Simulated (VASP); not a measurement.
EuCo2P2:

```xyz
5
Lattice="-1.8908 1.8908 5.4350 1.8908 -1.8908 5.4350 1.8908 1.8908 -5.4350" Properties=species:S:1:pos:R:3 pbc="T T T"
Eu    0.0000    0.0000    0.0000
Co    0.0000    1.8908    2.7175
Co    1.8908    0.0000    2.7175
P     0.0000    0.0000    7.0426
P     0.0000    0.0000    3.8273
```

The cell is a database's computed one.

Base run:

```yaml
Program: VASP 6.6.1
Functional: PBEsol
Potentials_or_basis: VASP PAW PBE potentials, release 64 (Eu, Co_sv, P)
Cutoff: 600 eV
k_mesh: 12 × 12 × 12
Occupations: fermi-dirac, width 0.05 eV
Spin: collinear spin, ferromagnetic start
Starting_moments: "[7.0, 1.5, 1.5, 0.0, 0.0] μB"
Hubbard_terms: Eu f U = 6.0 eV
```

Its results: band gap on the k mesh none (metal or under the smearing width); pressure -2.8 GPa; net moment 8.01 μB per cell; site moments Eu +6.71; Co +0.45; P -0.01 μB; largest force 0.148 eV/Å.

Q: The run is repeated on the same cell with these changes: potentials or basis from VASP PAW PBE potentials, release 64 (Eu, Co_sv, P) to VASP PAW PBE potentials, release 64 (Eu, Co, P); cutoff from 600 eV to 500 eV; valence electrons from 61 to 45. What comes out?

A: Band gap on the k mesh none (metal or under the smearing width); pressure -1.7 GPa; net moment 8.01 μB per cell; site moments Eu +6.71; Co +0.45; P -0.01 μB; largest force 0.165 eV/Å.

Caveats: the PAW data sets were made with another functional, which shifts forces and pressure a little; spin-orbit coupling is left out, which moves the levels of the heavy elements.

Of two timed runs behind this (inputs of 5 atoms), the shorter took 68 min of wall time and the longer 1.8 h, on one MPI rank of Intel Xeon Platinum 8488C (Sapphire Rapids). Launch command: `mpirun -np 1 vasp_std > vasp.out`. The hosts were shared with other jobs.
